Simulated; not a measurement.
Trial inputs on Fe₃RhN

All trials start from this input:

```yaml
crystal:
  lattice:
    - [3.8394358033, 0.0, 0.0]
    - [0.0, 3.8394358033, 0.0]
    - [0.0, 0.0, 3.8394358033]
  atoms:
    - { symbol: Fe, position: [0.0, 0.5, 0.5], spin: 4.0 }
    - { symbol: Fe, position: [0.5, 0.5, 0.0], spin: 4.0 }
    - { symbol: Fe, position: [0.5, 0.0, 0.5], spin: 4.0 }
    - { symbol: Rh, position: [0.0, 0.0, 0.0], spin: 1.0 }
    - { symbol: "N", position: [0.5, 0.5, 0.5] }
basis:
  ecutwfc: 420
kpoints:
  mp_grid: { grid: [4, 4, 4] }
hamiltonian:
  xc: pbe
scf:
  occupations: { method: gaussian, width: 0.1 }
  lower_state_search: "off"
output:
  forces: true
  stress: true
  eigenvalues: true
  populations: true
magnetization:
  spin_polarized: true
```

Command:

```bash
dft run input.yaml --threads 1 --pin off --max-ram 1331MiB --backend cpu --events-out ev --progress --plain --runs-dir out
```

The run converges in 17 SCF iterations on 10 irreducible k-points: pressure -0.62 GPa, no gap, cell moment 8.77 μB.

The inputs are trials, many of them unsound on purpose. Their numbers show the effect of the settings and aren't properties of the material. Each trial's input is given as a difference from the reference's; energies are extrapolated to zero smearing where there is one, and pressure is positive in compression.

Problem. Trial 1:

```diff
 crystal:
   atoms:
-    - { symbol: Fe, position: [0.0, 0.5, 0.5], spin: 4.0 }
-    - { symbol: Fe, position: [0.5, 0.5, 0.0], spin: 4.0 }
-    - { symbol: Fe, position: [0.5, 0.0, 0.5], spin: 4.0 }
+    - { symbol: Fe, position: [0.0, 0.5, 0.5], spin: 2.65 }
+    - { symbol: Fe, position: [0.5, 0.5, 0.0], spin: 2.65 }
+    - { symbol: Fe, position: [0.5, 0.0, 0.5], spin: 2.65 }
 basis:
-  ecutwfc: 420
+  ecutwfc: 310
+  precision: f64
 kpoints:
-  mp_grid: { grid: [4, 4, 4] }
+  mp_grid: { grid: [2, 2, 2] }
 hamiltonian:
-  xc: pbe
+  xc: rpbe
 scf:
-  occupations: { method: gaussian, width: 0.1 }
+  occupations: { method: cold, width: 0.075 }
 output:
+  dos: {}
+  polarization: {}
```

What does the program give?

Solution. The program refuses the input:

```text
Error: output.polarization with scf.occupations: <smearing|tetrahedron|explicit> — the Berry phase is that of a manifold of filled bands, the same in number at every k-point — a smearing, tetrahedron or explicit fill defines no such manifold; use scf.occupations.method: fixed on an insulating deck
```

Next try, with these keys changed back:

```diff
 scf:
-  occupations: { method: cold, width: 0.075 }
+  occupations: { method: gaussian, width: 0.1 }
```

The message stays the same; the change is kept.

Problem. Trial 2:

```diff
 crystal:
   lattice:
-    - [3.8394358033, 0.0, 0.0]
-    - [0.0, 3.8394358033, 0.0]
-    - [0.0, 0.0, 3.8394358033]
+    - [3.6903854758, 0.0, 0.0]
+    - [0.0, 3.6903854758, 0.0]
+    - [0.0, 0.0, 3.6903854758]
   atoms:
-    - { symbol: Fe, position: [0.0, 0.5, 0.5], spin: 4.0 }
-    - { symbol: Fe, position: [0.5, 0.5, 0.0], spin: 4.0 }
-    - { symbol: Fe, position: [0.5, 0.0, 0.5], spin: 4.0 }
+    - { symbol: Fe, position: [0.0, 0.5, 0.5], spin: 2.65 }
+    - { symbol: Fe, position: [0.5, 0.5, 0.0], spin: 2.65 }
+    - { symbol: Fe, position: [0.5, 0.0, 0.5], spin: 2.65 }
 kpoints:
-  mp_grid: { grid: [4, 4, 4] }
+  mp_grid: { kspacing: 0.58 }
 hamiltonian:
-  xc: pbe
+  xc: gga
 scf:
-  occupations: { method: gaussian, width: 0.1 }
+  occupations: { method: fermi_dirac, width: "600 K" }
+  max_iter: 76
```

How does this run end?

Solution. The program refuses the input:

```text
Error: YAML parse error: error: line 17 column 7: hamiltonian.xc: unknown variant `gga`, expected one of `lda`, `lda-pw`, `pw92`, `pbe`, `pbesol`, `rpbe`, `revpbe`, `blyp`, `pbe0`, `revpbe0`, `b3lyp`, `b3lyp5`, `hse06`, `wpbeh`, `hiss`, `lc_wpbe`, `cam_b3lyp`, `hf`, `r2scan` …
```

Next try, with these keys changed back:

```diff
 hamiltonian:
-  xc: gga
+  xc: pbe
```

The run converges in 34 SCF iterations on 4 irreducible k-points: energy 91.4 meV per atom above the reference, pressure 22.51 GPa, no gap, cell moment 6.22 μB.

Problem. Trial 3:

```diff
 crystal:
   atoms:
-    - { symbol: Fe, position: [0.0, 0.5, 0.5], spin: 4.0 }
-    - { symbol: Fe, position: [0.5, 0.5, 0.0], spin: 4.0 }
-    - { symbol: Fe, position: [0.5, 0.0, 0.5], spin: 4.0 }
+    - { symbol: Fe, position: [0.0, 0.5, 0.5], spin: 2.65 }
+    - { symbol: Fe, position: [0.5, 0.5, 0.0], spin: 2.65 }
+    - { symbol: Fe, position: [0.5, 0.0, 0.5], spin: 2.65 }
 kpoints:
-  mp_grid: { grid: [4, 4, 4] }
+  mp_grid: { grid: [2, 2, 2] }
```

What happens?

Solution. The run converges in 17 SCF iterations on 4 irreducible k-points: energy 117 meV per atom above the reference, pressure 1.04 GPa, no gap, cell moment 8.90 μB.

Problem. Trial 4:

```diff
 crystal:
   atoms:
-    - { symbol: Fe, position: [0.0, 0.5, 0.5], spin: 4.0 }
-    - { symbol: Fe, position: [0.5, 0.5, 0.0], spin: 4.0 }
-    - { symbol: Fe, position: [0.5, 0.0, 0.5], spin: 4.0 }
+    - { symbol: Fe, position: [0.0, 0.5, 0.5], spin: 2.65 }
+    - { symbol: Fe, position: [0.5, 0.5, 0.0], spin: 2.65 }
+    - { symbol: Fe, position: [0.5, 0.0, 0.5], spin: 2.65 }
 kpoints:
-  mp_grid: { grid: [4, 4, 4] }
+  mp_grid: { kspacing: 0.67 }
 scf:
-  occupations: { method: gaussian, width: 0.1 }
+  occupations: { method: methfessel_paxton, width: 0.018 }
```

How does this run end?

Solution. The run converges in 14 SCF iterations on 4 irreducible k-points: energy 12.5 meV per atom above the reference, pressure -2.24 GPa, no gap, cell moment 8.15 μB. It warns that the state wasn't tested for a lower one.

Problem. Trial 5:

```diff
 crystal:
   atoms:
-    - { symbol: Fe, position: [0.0, 0.5, 0.5], spin: 4.0 }
-    - { symbol: Fe, position: [0.5, 0.5, 0.0], spin: 4.0 }
-    - { symbol: Fe, position: [0.5, 0.0, 0.5], spin: 4.0 }
+    - { symbol: Fe, position: [0.0, 0.5, 0.5], spin: 2.65 }
+    - { symbol: Fe, position: [0.5, 0.5, 0.0], spin: 2.65 }
+    - { symbol: Fe, position: [0.5, 0.0, 0.5], spin: 2.65 }
 kpoints:
-  mp_grid: { grid: [4, 4, 4] }
+  mp_grid: { kspacing: 0.46 }
 hamiltonian:
+  dispersion: d3bj
```

What does the program give?

Solution. The run converges in 19 SCF iterations on 10 irreducible k-points: pressure -5.87 GPa, no gap, cell moment 8.77 μB.

Problem. Trial 6:

```diff
 crystal:
   atoms:
-    - { symbol: Fe, position: [0.0, 0.5, 0.5], spin: 4.0 }
-    - { symbol: Fe, position: [0.5, 0.5, 0.0], spin: 4.0 }
-    - { symbol: Fe, position: [0.5, 0.0, 0.5], spin: 4.0 }
-    - { symbol: Rh, position: [0.0, 0.0, 0.0], spin: 1.0 }
+    - { symbol: Fe, position: [0.0, 0.5, 0.5] }
+    - { symbol: Fe, position: [0.5, 0.5, 0.0] }
+    - { symbol: Fe, position: [0.5, 0.0, 0.5] }
+    - { symbol: Rh, position: [0.0, 0.0, 0.0] }
 scf:
-  lower_state_search: "off"
 output:
-  populations: true
-magnetization:
-  spin_polarized: true
```

How does this run end?

Solution. The run converges in 7 SCF iterations on 10 irreducible k-points: energy 270 meV per atom above the reference, pressure -18.84 GPa, no gap.